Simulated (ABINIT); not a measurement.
ZnCdO2:

```
Cd Zn O
1.0
     3.44643    0.00000    0.00000
    -1.72322    2.98470    0.00000
     0.00000    0.00000    5.70527
Cd Zn O
1 1 2
Direct
  0.66667 0.33333 0.49044
  0.00000 0.00000 0.99694
  0.00000 0.00000 0.65063
  0.66667 0.33333 0.09799
```

The cell comes from a database or a generator and needn't be the stable form of this composition.

* Program: ABINIT 10.8.3 (patched build)
* Task: relaxation of cell and atoms
* Functional: r2SCAN
* Potentials or basis: JTH PAW PBE v2.0
* Cutoff: 762 eV
* k mesh: 4 × 4 × 2
* Occupations: fermi-dirac, width 0.05 eV
* Spin: no spin polarisation

At the start: pressure -5.7 GPa; volume 14.67 Å³/atom.

Question: How do energy, volume and symmetry change on relaxing?

Answer: Over 12 steps the energy falls by 13.5 meV/atom and the volume is 13.95 Å³/atom (-5.0 %); space group P3m1 (No. 156, to 0.05 Å).

Step by step:
| step | energy change (eV) | largest force (eV/Å) | pressure (GPa) | volume (Å³) |
| --- | --- | --- | --- | --- |
| 1 | 0.0000 | 0.1579 | -5.73 | 58.69 |
| 2 | -0.0310 | 0.0835 | -3.84 | 57.66 |
| 3 | -0.0535 | 0.0722 | 0.25 | 55.74 |
| 4 | -0.0537 | 0.0562 | -0.04 | 55.85 |
| 5 | -0.0538 | 0.0438 | -0.11 | 55.87 |
| 6 | -0.0540 | 0.0202 | -0.13 | 55.85 |
| 7 | -0.0541 | 0.0175 | -0.04 | 55.81 |
| 8 | -0.0541 | 0.0154 | 0.00 | 55.79 |
| 9 | -0.0541 | 0.0089 | 0.04 | 55.77 |
| 10 | -0.0541 | 0.0062 | 0.03 | 55.77 |
| 11 | -0.0541 | 0.0199 | 0.04 | 55.77 |
| 12 | -0.0541 | 0.0074 | 0.01 | 55.78 |

Final structure:
```
Cd Zn O
1.0
     3.38810    0.00000    0.00000
    -1.69405    2.93418    0.00000
     0.00000    0.00000    5.61103
Cd Zn O
1 1 2
Direct
  0.66667 0.33333 0.48968
  0.00000 0.00000 0.99675
  0.00000 0.00000 0.65166
  0.66667 0.33333 0.09791
```

Caveat: the k mesh is coarse (spacing up to 0.55 Å⁻¹), so the values aren't converged; the PAW data sets were made with another functional, which shifts forces and pressure a little; the atomic spheres overlap.

Time and hardware: the r2SCAN cell relaxation behind this (4 atoms in its input) took 8.7 min of wall time on 4 MPI ranks of Arm Neoverse V2. Command: `mpirun --bind-to none -np 4 abinit run.abi > log 2>&1`. The host was shared with other jobs, which can slow a run.
